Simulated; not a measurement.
Gradients and hyperfine constants around a point defect in TiO2 with Cr replacing Ti

Defect: Cr replacing Ti, cell charge -1, 36 atoms; a supercell of TiO2 (rutile type, P4_2/mnm) built from an entry of the Crystallography Open Database (COD), with the ions relaxed around the defect (PBE).

Space group Pmmm (No. 47); a = 6.4944, b = 6.4944, c = 8.8722 Å.

| site | Wyckoff | site symmetry | x | y | z |
| --- | --- | --- | --- | --- | --- |
| Cr | 1a | mmm | 0.0000 | 0.0000 | 0.0000 |
| Ti2 | 2q | mm2 | 0.0000 | 0.0000 | 0.3292 |
| Ti4 | 1f | mmm | 0.5000 | 0.5000 | 0.0000 |
| Ti5 | 2t | mm2 | 0.5000 | 0.5000 | 0.3333 |
| Ti7 | 2s | mm2 | 0.5000 | 0.0000 | 0.1645 |
| Ti8 | 1d | mmm | 0.5000 | 0.0000 | 0.5000 |
| Ti10 | 2r | mm2 | 0.0000 | 0.5000 | 0.1664 |
| Ti11 | 1g | mmm | 0.0000 | 0.5000 | 0.5000 |
| O13 | 2i | 2mm | 0.3043 | 0.0000 | 0.0000 |
| O14 | 4w | .m. | 0.3052 | 0.0000 | 0.3337 |
| O16 | 2k | 2mm | 0.8033 | 0.5000 | 0.0000 |
| O17 | 4x | .m. | 0.8032 | 0.5000 | 0.3338 |
| O19 | 4v | m.. | 0.5000 | 0.3050 | 0.1668 |
| O20 | 2p | m2m | 0.5000 | 0.3046 | 0.5000 |
| O22 | 4u | m.. | 0.0000 | 0.8019 | 0.1682 |
| O23 | 2n | m2m | 0.0000 | 0.8032 | 0.5000 |

One atom of each set is listed.

All values are calculated (DFT, PBE, plane waves and PAW, scalar-relativistic, collinear spin, 420 eV cutoff, Γ-centred 3×3×2 k-points, Fermi–Dirac smearing 0.01 eV, cell charge -1), not measured. Start moments as typed (μB): 3 on each Cr, none on the rest.

V_zz is the principal component of the electric field gradient with the largest magnitude, η = (V_xx − V_yy)/V_zz and C_Q = eQV_zz/h.

Moments used: Q(53Cr) = -150.0 mb; Q(17O) = -25.58 mb; Q(47Ti) = 302.0 mb.

A_iso = (2μ₀/3) g_e μB g_N μN ρ_s(0)/(2S h), the Fermi-contact part, from the all-electron spin density at the nucleus; none is given for heavy atoms that carry spin.

The last gradient column comes from a run on the pure host: its own cell of 6 atoms at the same lattice, PBE, 7×7×11 k-points, ions relaxed with PBE. Small differences can come from the two k-meshes. Its pressure is 5 GPa.

Q: What gradients do the nuclei at and around the defect feel?

A: The cell carries 3 unpaired electrons (S = 3/2).

```tsv
site	atoms alike	distance (Å)	V_zz (10²¹ V/m²)	η	C_Q (MHz)	V_zz (η) in the pure host	m (μB)	A_iso (MHz)
Cr	1	0.00	1.08	0.37	-3.92	Ti -1.99 (0.09)	2.24	29.1 (53Cr)
O22	4	1.97	3.46	0.85	-2.14	2.39 (1.00)	0.00	1.6 (17O)
O13	2	1.98	3.85	0.51	-2.38	2.39 (1.00)	-0.01	3.4 (17O)
Ti2	2	2.92	-2.07	0.43	-15.1	-1.99 (0.09)	0.02	-1.4 (47Ti)
O16	2	3.49	-2.68	0.90	1.66	2.39 (1.00)	0.00	0.2 (17O)
Ti7	2	3.56	-2.29	0.39	-16.7	-1.99 (0.09)	0.03	-0.1 (47Ti)
Ti10	2	3.57	1.52	0.10	11.1	-1.99 (0.09)	0.03	-0.5 (47Ti)
Ti8	1	5.50	-2.44	0.41	-17.8	-1.99 (0.09)	0.01	0.1 (47Ti)
O20	2	5.84	-2.55	0.94	1.58	2.39 (1.00)	0.00	0.0 (17O)
```

The nearest sites are listed, then the nearest (where missing) and the farthest of each element, and those where the tensor moves most or the moment is largest: 9 of 16 sites, with |V_zz| up to 2.76 on the others.

Against the pure host, among the host's own atoms, the gradient tensor moves most on O22 at 1.97 Å, by 2.35 along its most changed direction (V_zz from 2.39 to 3.46); on O20, the farthest listed (5.84 Å), it moves by 0.16. On O16, Ti10 and O20 the largest value lies along another axis than in the host, so the two V_zz can't be compared directly.

The impurity has 6 O at 1.97–1.98 Å.

The defect repeats with the cell of 36 atoms, so it feels its images. O16, Ti7, Ti10, Ti8 and O20 lie about as near to a second image as to the first, so V_zz and η there (zeros too) aren't those beside a lone defect. The relaxation keeps the site symmetry mmm of the start, so the impurity can't leave its site; a start off the site could end lower. A uniform background compensates the cell's charge. Where η is near 1 the sign of V_zz means little. Semilocal functionals spread defect spins too far and underestimate core polarisation. Measured constants also hold orbital terms, which on transition-metal ions can be as large as the contact part and opposite in sign.

Cost: of two timed runs behind this (inputs of 6 to 36 atoms), the shorter needed 16 s of wall time and the longer 49 s, on 1 to 4 threads of AMD EPYC 9R45 (Zen 5) or Arm Neoverse V2. Launch command of the longer: `dft run input.yaml --threads 4 --pin off --max-ram 8192MiB --backend cpu --events-out ev --progress --plain --runs-dir out`. The machines were shared, so the times are rough. The program was a development build.
